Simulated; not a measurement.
# CuO (Tenorite) under changes of volume

One of the cells (10.135 Å³/atom); the others are scaled copies at fixed shape and fractional positions:

```
CELL_PARAMETERS angstrom
2.34185 -1.71130 0.00000
2.34185 1.71130 0.00000
-0.85003 0.00000 5.05787
ATOMIC_POSITIONS crystal
Cu 0.50000 0.00000 0.50000
Cu 0.00000 0.50000 0.00000
O 0.41840 0.58160 0.75000
O 0.58160 0.41840 0.25000
```

```yaml
Program: an electronic-structure code
Functional: SVWN5
Potentials_or_basis: built-in PAW
Cutoff: "420 eV (not typed: the program's choice for these potentials)"
k_mesh: 10 × 10 × 5
Occupations: fermi-dirac, width 0.05 eV
Spin: no spin polarisation
```

```csv
volume (Å³/atom),energy over the lowest point (meV/atom),pressure (GPa),largest force (eV/Å)
9.527,0.00,1.9,0.275
9.730,0.37,-2.4,0.347
9.932,5.98,-6.3,0.414
10.135,16.18,-9.7,0.474
10.338,30.45,-12.8,0.530
10.540,48.37,-15.5,0.580
10.743,?,?,?
```

What does the run at 10.743 Å³/atom give?

Energy over the lowest point 69.48 meV/atom; pressure -17.8 GPa; largest force 0.627 eV/Å.

Worked out: A Birch-Murnaghan fit of order 3 (a polynomial in V^(-2/3)) to the other rows has its minimum at 9.61 Å³/atom with B0 = V·E''(V) = 208 GPa and B' = 4.6 at fixed shape and positions, which overstates the stiffness. It gives 69.58 meV/atom at 10.743 Å³/atom, against the run's 69.48, and -dE/dV = -17.9 GPa, against -17.8.

Energies are extrapolated to zero smearing.

Caveats: the run has no spin polarisation; the PAW data sets come from PBE, with cores solved anew for the run's functional, which leaves a small shift of forces and pressure.

Cost: 7 timed runs behind this (SVWN5 single point; inputs of 4 atoms) took 4.5 to 6.3 s of wall time each (median 4.8 s), on 2 threads of Arm Neoverse V1. Launch command: `dft run input.yaml --threads 2 --pin off --max-ram 5120MiB --backend cpu --events-out ev --progress --plain --runs-dir out`. The hosts were shared, and the program was a development build.
